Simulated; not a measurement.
Crystal: CaHg.

```
Hg Ca
1.0
     3.75465    0.00000    0.00000
     0.00000    3.75465    0.00000
     0.00000    0.00000    3.75465
Hg Ca
1 1
Direct
  0.50000 0.50000 0.50000
  0.00000 0.00000 0.00000
```

The cell comes from a database or a generator and needn't be the stable form of this composition.

- Program: an electronic-structure code
- Task: relaxation of cell and atoms
- Functional: revPBE
- Potentials or basis: built-in PAW
- Cutoff: 420 eV (not typed: the program's choice for these potentials)
- k mesh: 7 × 7 × 7
- Occupations: fermi-dirac, width 0.05 eV
- Spin: no spin polarisation

At the start: volume 26.47 Å³/atom.

Question: How do energy, volume and symmetry change on relaxing?

Answer: It ends after 4 steps and the volume is 28.50 Å³/atom (+7.7 %); space group Pm-3m (No. 221, to 0.05 Å).

Step by step:
| step | energy change (eV) | largest force (eV/Å) | volume (Å³) |
| --- | --- | --- | --- |
| 1 | 0.0000 | 0.0000 | 52.93 |
| 2 | -0.0337 | 0.0000 | 56.60 |
| 3 | -0.0340 | 0.0000 | 56.99 |
| 4 | -0.0347 | 0.0000 | 56.99 |

Final structure:
```yaml
crystal:
  lattice:
    - [3.84834, 0.00000, 0.00000]
    - [0.00000, 3.84834, 0.00000]
    - [0.00000, 0.00000, 3.84834]
  atoms:
    - { symbol: Hg, position: [0.50000, 0.50000, 0.50000] }
    - { symbol: Ca, position: [0.00000, 0.00000, 0.00000] }
```

Caveat: the plane-wave basis is chosen anew once the cell has moved, so the energies of steps on either side of that aren't comparable; the PAW data sets come from PBE, with cores solved anew for the run's functional, which leaves a small shift of forces and pressure.

Timing: the revPBE cell relaxation behind this (2 atoms in its input) took 3 s of wall time on 2 threads of Arm Neoverse V2, with a peak memory of 0.31 GiB. Launch command: `dft run input.yaml --threads 2 --pin off --max-ram 5632MiB --backend cpu --events-out ev --progress --plain --runs-dir out`. The host was shared, so the time is rough. The program was a development build.
